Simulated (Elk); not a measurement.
Runs of Elk 11.2.3 (patched build) on PbSe (Clausthalite). The structure is cubic, space group Fm-3m (No. 225). The conventional cell has a = 6.121 Å, b = 6.121 Å, c = 6.121 Å, α = 90.00°, β = 90.00°, γ = 90.00°. Pb (site symmetry m-3m) has 6 Se at 3.06 Å as nearest neighbours. Around Se (site symmetry m-3m) lie 6 Pb at 3.06 Å. 

```csv
task,level,potentials or basis,spin,band path,tasks,muffin-tin radii,gmaxvr,lmaxapw,rgkmax,gap on the mesh (eV)
band structure,TB-mBJ,APW+lo,off,G-X-W-K-G-L-U-W-L-K,"[0, 21, 33, 43, 53]","Se 2.4, Pb 2.8 bohr",14,9,8,(a)
band structure,TB-mBJ,APW+lo,"SOC, no magnetisation",G-X-W-K-G-L-U-W-L-K,"[0, 21]","Se 2.4, Pb 2.8 bohr",14,9,8,0.45
band structure,PBE,APW+lo,off,G-X-W-K-G-L-U-W-L-K,"[0, 21, 33, 43, 53]","Pb 2.8, Se 2.4 bohr",14,9,8,0.29
band structure,PBE,APW+lo,"SOC, no magnetisation",G-X-W-K-G-L-U-W-L-K,"[0, 21]","Pb 2.8, Se 2.4 bohr",14,9,8,0.04
```

Alike in all rows: cell as given; k mesh 8 × 8 × 8; smearing fermi-dirac 0.05 eV.

Fill in the values left out.

(a) 0.84.

Caveats: some core charge leaks from the spheres; this is a model potential without an energy functional, so only levels have meaning (some runs); spin-orbit coupling is left out, which as a rule narrows the gap of such compounds by several tenths of an eV (some runs); spin-orbit coupling enters by a second variation, which tends to give splittings of heavy p shells too low and no reliable volumes (some runs).

A k mesh can miss the band edges, and rows without SOC leave out spin-orbit coupling on Pb, Se.

Wall-clock times with 2 atoms in the input: PBE band structure, 16 s; PBE band structure with spin-orbit coupling, 66 s; TB-mBJ band structure, 3.2 min; TB-mBJ band structure with spin-orbit coupling, 14 min. They ran on 4 threads of Arm Neoverse V1 or Arm Neoverse V2. Launch command: `OMP_NUM_THREADS=4 elk`. This isn't a like-for-like benchmark. The hosts were shared with other jobs, which can slow a run.
